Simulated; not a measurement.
**NiO2 under changes of volume**

One of the cells (10.348 Å³/atom); the others are scaled copies at fixed shape and fractional positions:

```xyz
3
Lattice="2.4377 -1.4070 0.0000 2.4377 1.4070 0.0000 -1.6073 0.0000 4.5253" Properties=species:S:1:pos:R:3 pbc="T T T"
Ni    0.0000    0.0000    0.0000
O     0.0413    0.0000    3.4800
O     3.2268    0.0000    1.0453
```

* Program: an electronic-structure code
* Functional: PBEsol
* Potentials or basis: built-in PAW
* Cutoff: 420 eV (not typed: the program's choice for these potentials)
* k mesh: 11 × 11 × 6
* Occupations: fermi-dirac, width 0.05 eV
* Spin: collinear spin, ferromagnetic start
* Starting moments: [1.0, 0.0, 0.0] μB

```tsv
volume (Å³/atom)	energy over the lowest point (meV/atom)	pressure (GPa)	gap on the mesh (eV)	largest force (eV/Å)
9.727	0.00	-7.2	0.73	1.512
9.934	11.89	-11.0	0.71	1.731
10.141	28.36	-14.4	0.69	1.933
10.348	48.90	-17.4	0.67	2.117
10.555	73.09	-20.0	0.66	2.285
10.762	100.37	-22.3	0.64	2.438
10.969	?	?	?	?
```

Question: What does the run at 10.969 Å³/atom give?

Answer: Energy over the lowest point 130.50 meV/atom; pressure -24.3 GPa; gap on the mesh 0.63 eV; largest force 2.577 eV/Å.

Worked out: A Birch-Murnaghan fit of order 3 (a polynomial in V^(-2/3)) to the other rows has no minimum within the range. It gives 130.47 meV/atom at 10.969 Å³/atom, against the run's 130.50, and -dE/dV = -24.3 GPa, against -24.3. A straight line through the other rows of the gap, of slope -0.877 eV per unit of ln V, extrapolates to 0.62 eV, against the run's 0.63.

Energies are extrapolated to zero smearing.

Caveats: odd divisions of the mesh miss points on the zone boundary, where band edges often lie, so the gap on the mesh can be too wide; the PAW data sets come from PBE, with cores solved anew for the run's functional, which leaves a small shift of forces and pressure; forces of over 1 eV/Å show positions far from the minimum, so gaps and moduli don't describe the material at rest; the starting moments weren't kept.

A mesh can miss the band edges.

Cost: 7 timed runs behind this (PBEsol single point; inputs of 3 atoms) took 12 to 17 s of wall time each (median 13 s), on one thread of Intel Xeon at 2.3 GHz. Launch command: `dft run input.yaml --threads 1 --pin off --max-ram 3584MiB --backend cpu --events-out ev --progress --plain --runs-dir out`. The hosts were shared with other jobs. The program was a development build.
